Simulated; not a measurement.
## Structure relaxation of ScAg2

These are results of DFT PBE, scalar-relativistic, plane waves, PAW, not measurements. Cutoff 420 eV, Γ-centred k mesh, Gaussian smearing, no spin polarisation in the final step.

This is the end of a relaxation of cell and atoms.

```
CELL_PARAMETERS angstrom
-1.78322 1.78322 4.48674
1.78322 -1.78322 4.48674
1.78322 1.78322 -4.48674
ATOMIC_POSITIONS crystal
Sc 0.00000 0.00000 0.00000
Ag 0.66620 0.66620 0.00000
Ag 0.33380 0.33380 0.00000
```

Energies over the elements count from the elements' standard structures at the same level, with no empirical corrections.

Q: What space group does it have?

A: I4/mmm (No. 139). Conventional cell: a = 3.566 Å, c = 8.973 Å. Sc is coordinated by 10 Ag at 2.93–3.00 Å and 4 Sc at 3.57 Å; Ag has 5 Sc at 2.93–3.00 Å, 5 Ag at 2.94–2.98 Å and 4 Ag at 3.57 Å.

Q: What is its formation energy per atom?

A: -0.32 eV/atom.

Q: Is it a metal?

A: Yes, bands cross the Fermi level on the 18×18×18 mesh.

The final run used a 18×18×18 mesh on its 3-atom cell and 0.10 eV smearing. For metals, differences of a few meV/atom aren't resolved.

Cost: 2 runs of about 1.6 core-minutes in all, on Intel Xeon 6975P-C (Granite Rapids) (shared hosts).